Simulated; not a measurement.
The cell is COD entry 1522585, as deposited and not checked against the literature; nothing was relaxed.

Input and log of a run on Ti₂Pd: DFT, PBE, PAW with the program's default frozen-core files, scalar-relativistic.

```yaml
crystal:
  lattice:
    - [-1.545, 1.545, 5.027]
    - [1.545, -1.545, 5.027]
    - [1.545, 1.545, -5.027]
  atoms:
    - { symbol: Ti, position: [0.34, 0.34, 0.0] }
    - { symbol: Ti, position: [0.66, 0.66, 0.0] }
    - { symbol: Pd, position: [0.0, 0.0, 0.0] }
kpoints:
  mp_grid: { grid: [14, 14, 18] }
  band_path:
    path:
      - [0.0, 0.0, 0.0]
      - [0.0, 0.0, 0.5]
      - [0.25, 0.25, 0.25]
      - [0.0, 0.5, 0.0]
      - [0.0, 0.0, 0.0]
      - [0.5, 0.5, -0.5]
      - [0.2736145245, 0.7263854755, -0.2736145245]
      - [-0.2736145245, 0.2736145245, 0.2736145245]
      - [0.0, 0.0, 0.0]
    npoints: 8
scf:
  occupations: { method: fermi_dirac, width: 0.08 }
hamiltonian:
  xc: pbe
  pseudopotentials: { kind: paw }
output:
  forces: true
  stress: true
  eigenvalues: true
  efg: { contact_densities: true }
  populations: true
  bader: true
  dos: { projected: true, de: 0.2, e_range: [-14, 8] }
```

Output:

```
Warning: crystal.symmetry: narrowed to the stabiliser of the k-point mesh — unitary ops 16 → 4; excluded 12 operations that carry a point of the 14×14×18 mesh (shift [0, 0, 0]) off the mesh (the run samples exactly the mesh kpoints.mp_grid names, as under crystal.symmetry.detect: false, and its converged state has the mesh's symmetry, not the crystal's; ε∞, the Born charges and the force constants of a linear response (`dielectric:` by the response, `phonons.method: dfpt`) are averaged over those of the crystal's operations that the state keeps within a tolerance, where `mesh_tensors`, `unaveraged_element` or `gamma_mean_max_change_ev_ang2` stands beside them; a row that `dielectric.field_direction` solves alone is averaged likewise, with nothing beside; a Γ-centred mesh of equal divisions is mapped onto itself by every operation and keeps the whole group, as does a half-shifted one under kpoints.further_shifts: images)
basis.fft_grid_basis auto: the FFT boxes are laid along the combinations [[1, 0, 1], [0, 1, 1], [0, 0, 1]] of the cell's own vectors, 3.090, 3.090 and 5.481 Å long. The dense box has 24×24×40 points. Along the cell's own vectors, as sized, it would have 40×40×40, 2.78 times as many. Of the 16 symmetry operations that the crystal satisfies within crystal.symmetry.tolerance (time reversal apart; of a slab, those that keep its plane) the dense box along the cell's own vectors carries 16, and the one as laid loses 12 of those. basis.fft_grid_basis: typed keeps the cell's own vectors: state it where this run's energies or levels are differenced outside the engine with another run's, or held beside a run that keeps those vectors.
Pd: output.efg is read without spin–orbit coupling, which moves field gradients at and beside such atoms by some per cent and up to a factor of two; PAW files take it under magnetization.noncollinear and magnetization.spin_orbit
Engine: dft
Pseudopotentials: kind: paw
Pseudopotential: Ti, paw, valence charge 12, recommended cutoff 420 eV (normal)
Pseudopotential: Pd, paw, valence charge 18, recommended cutoff 420 eV (normal)
Functional definition: PBE
  parameter kappa = 0.804
  parameter beta = 0.06672455060314922
  exchange = pbe_x(kappa = kappa, mu = beta*pi^2/3)
  correlation = pbe_c(beta = beta)
Crystal: 3 atoms, lattice volume = 47.998 Å³
Basis set: ecut = 420 eV, 957 PW (Γ), FFT grids on a1+a3, a2+a3, a3, exchange–correlation on 48×48×80 points (8 copies of the dense FFT grid, shifted against one another)
Bands: 26, of which v1, the nominal top of the filled ones, is band 21 counted from 1 (20 counted from 0)
Symmetry: 4 space group operations
k-points: 954 of 3528
Non-local potential: Ti, projectors of the file, l = 0: 3, l = 1: 2, l = 2: 3, l = 3: 1
Non-local potential: Pd, projectors of the file, l = 0: 2, l = 1: 2, l = 2: 2, l = 3: 1
PAW form: soft (Blöchl's): semilocal exchange-correlation on the pseudo side does not see the compensation charge
PAW one-centre angular grid: Ti, 590 points (default); XC on 64 Gauss nodes
PAW one-centre angular grid: Pd, 590 points (default); XC on 64 Gauss nodes
Initial density: superposition of atomic densities (neutral atoms: chi_scale 0, normalization atom), corrected by the library's trained network
Initial wavefunctions: pseudopotential atomic-orbital guess
Functional: x = pbe(κ = 0.804, μ = 0.2195149727645171), c = pbe(β = 0.06672455060314922)
SCF iter   1: F=—  HF=-11973.519673 eV  |F-HF|=—  |Δ(HF+E_count)|=         —  Δρ=5.50e-3  dr2=3.61e-2  ethr=1.77e-3  ⟨swp⟩=3.9  Hψ=84347  notcnv=0
preconditioner: auto → Kerker (q_TF=auto, 2.668 Å⁻¹)  [metal: Δε(μ)=0.001 eV  Ē_g=4.253 eV  σ=0.080 eV  W_gap=0.00  n_scr=12 (ndim 8)  ℏωp=22.7 eV  f_vac=0.000  D(μ)=2.09/eV (n_scr^D=20)]
SCF iter   2: F=—  HF=-11973.518708 eV  |F-HF|=—  |Δ(HF+E_count)|=   9.66e-4  Δρ=3.06e-3  dr2=1.37e-2  ethr=8.60e-5  ⟨swp⟩=1.0  Hψ=32436  notcnv=0
SCF iter   3: F=—  HF=-11973.517032 eV  |F-HF|=—  |Δ(HF+E_count)|=   1.68e-3  Δρ=4.97e-4  dr2=4.99e-4  ethr=3.26e-5  ⟨swp⟩=2.0  Hψ=29239  notcnv=0
SCF iter   4: F=—  HF=-11973.516937 eV  |F-HF|=—  |Δ(HF+E_count)|=   9.53e-5  Δρ=1.45e-4  dr2=7.18e-6  ethr=1.19e-6  ⟨swp⟩=2.0  Hψ=32153  notcnv=0
SCF iter   5: F=—  HF=-11973.516939 eV  |F-HF|=—  |Δ(HF+E_count)|=   2.75e-6  Δρ=2.86e-5  dr2=3.68e-7  ethr=1.71e-8  ⟨swp⟩=2.0  Hψ=33781  notcnv=0
SCF iter   6: F=-11973.516939 eV  HF=-11973.516939 eV  |F-HF|=2.77e-8  |Δ(HF+E_count)|=   4.31e-8  Δρ=9.38e-6  dr2=3.82e-8  ethr=2.38e-10  ⟨swp⟩=5.0  Hψ=93569  notcnv=0
SCF 1 converged in 6 iterations: F = -11973.516939 eV  dr2 = 3.82e-8
  greatest PAW one-centre occupation: 0.999 electrons in one spin orbital (limit 2), on the Pd atom at site 2 (counted from 0), in its partial waves of l = 0
NSCF: frozen V_eff on 65 k-points
SCF converged after 6 iterations
Free energy (F): -11973.516939 eV
Harris-Foulkes:  -11973.516939 eV  (|F-HF|=2.77e-8)
Internal energy: -11973.472391 eV  (E = F + TS)
E sigma→0 (E₀):  -11973.494665 eV
Entropy (-TS):   -0.044548 eV (-14.849 meV/atom)
Fermi energy:    16.200222 eV
--- Per-component energies (eV) ---
  E_band       = -475.715723
  E_kinetic    = 1059.804351
  E_local      = -3646.276362  (includes V_loc(G=0)·N_el)
  E_nonlocal   = 230.148086
  E_hartree    = 1504.163944
  E_xc         = -365.360289
  E_vxc        = -457.842745  (∫ρ·V_xc dr)
  E_paw        = -5844.248081  (= ΣΔE_a)
  E_vpaw       = -669.890988  (= ΣTr[D̂ρ^β])
  E_aug_tail   = 0.000453  (compensation charges beyond the density's cutoff)
  E_ewald      = -4911.704493
  E_smearing   = -0.044548  (= −TS)
  E_closure    = 0.000000  (closes the sum)
  Σ components = -11973.516939   (vs F -11973.516939, Δ=0.00e0)
--- Forces (eV/Å), atoms counted from 1 ---
  atom   1  Ti    -0.00002884    -0.00002884    -0.74011903
  atom   2  Ti     0.00002884     0.00002884     0.74011903
  atom   3  Pd     0.00000000     0.00000000    -0.00000000
  max |Σ_I F_I| component: 1.11e-16 eV/Å
--- Stress (GPa, compression-positive) ---
        3.048695       0.002436      -0.001954
        0.002436       3.048695      -0.001954
       -0.001954      -0.001954       1.859166
  P = ⅓ Tr σ = 2.6522 GPa (26.522 kbar)
--- PAW observables at the nuclei: V_zz in 10²¹ V/m², potentials from the cell's mean, atoms counted from 1 ---
  atom   1  Ti V_zz =    +1.496678   η = 0.0020   by run symmetry: allowed
            electrostatic potential = -2534.266279 V   contact ρ = 56790.291748 e/Å³
  atom   2  Ti V_zz =    +1.496678   η = 0.0020   by run symmetry: allowed
            electrostatic potential = -2534.266279 V   contact ρ = 56790.291748 e/Å³
  atom   3  Pd V_zz =    -5.566015   η = 0.0014   by run symmetry: allowed
            electrostatic potential = -7250.099033 V   contact ρ = 865696.017536 e/Å³
--- Band table (eV; the first three rows and the last of 954) ---
  k-point 0: bands = ["-69.0825", "-40.7706", "-40.6610", "-34.7912", "-34.7764", "-34.7764", "-17.1858", "-16.9503", "-16.9503", "-16.8199", "-16.7679", "-16.7679", "9.1808", "11.2465", "11.3963", "12.9493", "12.9494", "13.3245", "13.6201", "14.7599", "17.0553", "17.2876", "17.4113", "17.4113", "18.0226", "18.0227"]
  k-point 1: bands = ["-69.0822", "-40.7680", "-40.6612", "-34.7911", "-34.7781", "-34.7779", "-17.1834", "-16.9597", "-16.9573", "-16.8121", "-16.7779", "-16.7719", "9.3002", "11.2948", "11.4527", "12.8409", "12.8881", "13.2646", "13.7992", "14.8355", "16.8669", "17.2801", "17.2809", "17.4069", "17.6870", "18.0499"]
  k-point 2: bands = ["-69.0816", "-40.7603", "-40.6621", "-34.7907", "-34.7829", "-34.7824", "-17.1770", "-16.9802", "-16.9774", "-16.8057", "-16.7961", "-16.7833", "9.6483", "11.4394", "11.6132", "12.6430", "12.7372", "13.0905", "14.1852", "15.0167", "16.4054", "17.0610", "17.2555", "17.4132", "17.5212", "18.1276"]
  k-point 953: bands = ["-69.0825", "-40.7667", "-40.6652", "-34.7908", "-34.7764", "-34.7764", "-17.1090", "-16.9527", "-16.9526", "-16.9008", "-16.7654", "-16.7653", "10.2110", "11.1298", "11.4831", "11.5922", "12.9109", "12.9109", "13.3464", "15.4705", "16.5723", "16.6257", "16.7797", "16.7797", "17.9509", "18.7680"]
--- Löwdin populations: 3 sites ---
  site symbol       q [e]
     0     Ti     12.0621
     1     Ti     12.0621
     2     Pd     17.2089
  spilling = 0.015878 (of n_electrons = 42.000000)
--- Bader charges: 3 sites ---
  site symbol  charge [e]  shift [e] shared [e]
     0     Ti      0.7204     0.0022     0.6998
     1     Ti      0.7204     0.0022     0.6998
     2     Pd     -1.3996     0.0044    -1.3996
  maxima off the nuclei: 2, with 0.0413 electrons
  on the straight line to a nucleus their density falls by 7.0e-4 of itself; PAW files or a low cutoff
  can make one that falls by little (a run on other files and one at a higher cutoff tell): if they did, read the shared
  charge, to which what the maxima have on the atom's side is counted
  estimated error of the sums over rays = 7.1e-4 e
```

Spin polarisation is left out, and whether a magnetic state lies lower isn't shown here.

Timing: the run behind this (3 atoms in its input) took 53 s of wall time on one thread (processor not recorded). The program was a development build.
